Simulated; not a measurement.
Li2S (started from an entry of an open crystallographic database), relaxed with r2SCAN in a PAW code. The symmetry is Fm-3m (No. 225, cubic); conventional cell a = 5.691 Å, 15.36 Å³ an atom. Around Li lie 4 S at 2.46 Å; around S lie 8 Li at 2.46 Å.

The axes x, y and z are those of this cell:
```yaml
crystal:
  lattice:
    - [0.00000, 2.84529, 2.84529]
    - [2.84529, 0.00000, 2.84529]
    - [2.84529, 2.84529, 0.00000]
  atoms:
    - { symbol: Li, position: [0.25000, 0.25000, 0.25000] }
    - { symbol: Li, position: [0.75000, 0.75000, 0.75000] }
    - { symbol: S, position: [0.00000, 0.00000, 0.00000] }
```

Unstrained: PBE gives an indirect gap of 3.389 eV, from Γ to X; the least direct gap is 4.286 eV at Γ. The r2SCAN gap is indirect, 3.874 eV (Γ to X), below the direct gap of 4.958 eV at Γ. With HSE06 the valence top lies at Γ and the conduction bottom at X, 4.335 eV higher; the smallest vertical gap, at Γ, is 5.342 eV. Meshes: PBE 8×8×8, r2SCAN 8×8×8, HSE06 6×6×6. Strains are changes of length per length. After each strain the atoms were relaxed again with r2SCAN within the symmetry that the strain leaves, so tilts or polar shifts that break it weren't tested; points keep the names that they have in the unstrained zone. The values are computed, spin-unpolarised, and not measurements.

**Question.** For epitaxial +4.86 % in the xy plane, how far does the free direction move, and what happens to the gap?

**Answer.** The normal strain at zero normal stress is -1.91 %, 0.39 of the in-plane strain with the sign turned. PBE: the gap goes from 3.389 to 3.152 eV (-0.237 eV); the X points, equivalent before, split by 238 meV, and the conduction bottom lies at those like (1/2, 1/2, 0); with r2SCAN the top three valence levels at Γ, degenerate before, become 1+2 from the top over 186 meV. r2SCAN: the gap goes from 3.874 to 3.627 eV (-0.247 eV); the X points, equivalent before, split by 248 meV, and the conduction bottom lies at those like (1/2, 1/2, 0). HSE06: the gap goes from 4.335 to 4.087 eV (-0.248 eV); the X points, equivalent before, split by 242 meV, and the conduction bottom lies at those like (1/2, 1/2, 0).

**Question.** Apply biaxial +5.75 % in x and y, z held. How far does the gap move, against the unstrained cell?

**Answer.** PBE: the gap goes from 3.389 to 3.214 eV (-0.175 eV); the X points, equivalent before, split by 192 meV, and the conduction bottom lies at those like (1/2, 1/2, 0); with r2SCAN the top three valence levels at Γ, degenerate before, become 1+2 from the top over 155 meV. r2SCAN: the gap goes from 3.874 to 3.689 eV (-0.185 eV); the X points, equivalent before, split by 200 meV, and the conduction bottom lies at those like (1/2, 1/2, 0). HSE06: the gap goes from 4.335 to 4.147 eV (-0.188 eV); the X points, equivalent before, split by 195 meV, and the conduction bottom lies at those like (1/2, 1/2, 0). The r2SCAN energy rises by 30.6 meV an atom.

**Question.** Estimate what isotropic -5.64 % on every length does to the gap.

**Answer.** PBE: the gap goes from 3.389 to 3.220 eV (-0.169 eV). r2SCAN: the gap goes from 3.874 to 3.712 eV (-0.162 eV). HSE06: the gap goes from 4.335 to 4.173 eV (-0.162 eV). The r2SCAN energy rises by 68.7 meV an atom.

**Question.** Estimate what isotropic -5.75 % on every length does to the gap.

**Answer.** PBE: the gap goes from 3.389 to 3.215 eV (-0.174 eV). r2SCAN: the gap goes from 3.874 to 3.707 eV (-0.167 eV). HSE06: the gap goes from 4.335 to 4.169 eV (-0.166 eV). The r2SCAN energy rises by 71.6 meV an atom.

The meshes of the hybrids are coarse, so their gaps aren't converged to the digits shown.

The splittings at Γ are without spin-orbit coupling, which regroups them where it is of like size or larger.

Wall-clock times with 3 atoms in the input: PBE single point (5 runs), 0.51 to 0.82 s each; r2SCAN single point (5 runs), 0.99 to 2 s each; HSE06 single point (5 runs), 15 to 28 s each. They ran on 4 threads of Arm Neoverse V1. Launch command: `dft run input.yaml --threads 4 --pin off --max-ram 4608MiB --backend cpu --events-out ev --progress --plain --runs-dir out`. The times give a sense of scale, and aren't a controlled comparison. The hosts were shared with other jobs. The program was a development build.
